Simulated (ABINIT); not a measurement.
Runs of ABINIT 10.8.3 (patched build) on TiCo3. It takes space group Pm-3m (No. 221, cubic). The conventional cell has a = 3.571 Å, b = 3.571 Å, c = 3.571 Å, α = 90.00°, β = 90.00°, γ = 90.00°. Co (site symmetry 4/mmm) is surrounded by 8 Co at 2.53 Å and 4 Ti at 2.53 Å. Ti (site symmetry m-3m) is surrounded by 12 Co at 2.53 Å. 

```csv
potentials or basis,cutoff (eV),gap on the mesh (eV),pressure (GPa),moment (μB)
PseudoDojo NC SR PBE v0.5 stringent,1415,none,5.3,2.35
SPMS NC PBE v1.0,816,none,5.1,2.34
SG15 NC PBE v1.2,816,none,6.3,(a)
PseudoDojo NC SR PBE v0.5 standard,1306,none,(b),2.41
PseudoDojo NC SR PBE v0.4 stringent,1415,none,5.3,2.35
```

Alike in all rows: task single point; level PBE; spin collinear, ferromagnetic start; cell as given; k mesh 5 × 5 × 5; smearing fermi-dirac 0.05 eV.

Estimate the missing entries.

(a) 2.42; (b) 5.7.

Caveats: small starting moments can end in a higher magnetic state in this program.

A gap of «none» marks a metal or a gap under the smearing width.

Run times: 5 timed runs behind this (PBE single point; inputs of 4 atoms) took 1.8 to 5.1 min of wall time each (median 4.2 min), on one thread of Arm Neoverse V1. Launch command: `abinit run.abi > log 2>&1`. The hosts were shared, so the times are rough.
